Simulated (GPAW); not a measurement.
Runs of GPAW 26.7.0 on MgAl2Ge2. It takes space group P-3m1 (No. 164, trigonal). Conventional cell: a = 4.094 Å, b = 4.094 Å, c = 6.754 Å, α = 90.00°, β = 90.00°, γ = 120.00°. Ge (site symmetry 3m) is surrounded by 4 Al at 2.51 to 2.63 Å and 3 Mg at 2.88 Å. Around Al (site symmetry 3m) lie 4 Ge at 2.51 to 2.63 Å. Mg (site symmetry -3m) has 6 Ge at 2.88 Å as nearest neighbours. The cell comes from a database or a generator and needn't be the stable form of this composition.

```tsv
task	level	potentials or basis	cell	k mesh	optimizer	fmax	max steps	convergence	band path	gap on the mesh (eV)	pressure (GPa)	relaxed volume (Å³/atom)	largest force (eV/Å)
relaxation of cell and atoms	PBEsol+D3(BJ)	PAW data sets generated in the run's folder for this functional, pw	relaxed	5 × 5 × 3	BFGS	0.02 eV/Å	60	density=1e-05 forces=0.0001	-	none	0.0	(a)	0.02
band structure	LDA	the program's PAW data sets (release 1.2.1) made for this functional, pw	as given	6 × 6 × 3	-	-	-	-	GMKGALHA,LM,KH	-	-1.1	-	0.18
band structure	PBEsol	PAW data sets generated in the run's folder for this functional, pw	as given	6 × 6 × 3	-	-	-	-	GMKGALHA,LM,KH	-	0.8	-	(b)
relaxation of cell and atoms	PBEsol+D3(BJ)+ATM	PAW data sets generated in the run's folder for this functional, pw	relaxed	5 × 5 × 3	BFGS	0.02 eV/Å	60	density=1e-05 forces=0.0001	-	none	0.1	18.94	0.02
```

Alike in all rows: no spin polarisation; cutoff (eV) 800; smearing fermi-dirac 0.05 eV.

**Question.** Estimate the missing entries.

**Answer.** (a) 18.87; (b) 0.27.

Caveats: the real-space grid changes only in steps as the cell moves (some runs); pairwise dispersion overbinds metals, which lowers pressure and volume (some runs).

A k mesh can miss the band edges, and the runs leave out spin-orbit coupling on Ge.

A gap of «none» marks a metal or a gap under the smearing width.

Not every run made on this cell is shown here.

Cost: 4 timed runs behind this (inputs of 5 atoms) took 3.2 to 4.4 min of wall time each, on one thread of Arm Neoverse V2. Among them: LDA band structure, 3.2 min; PBEsol band structure, 3.3 min; PBEsol+D3(BJ) cell relaxation, 4.4 min. Each time covers all that its run computed. The hosts were shared with other jobs, which can slow a run.
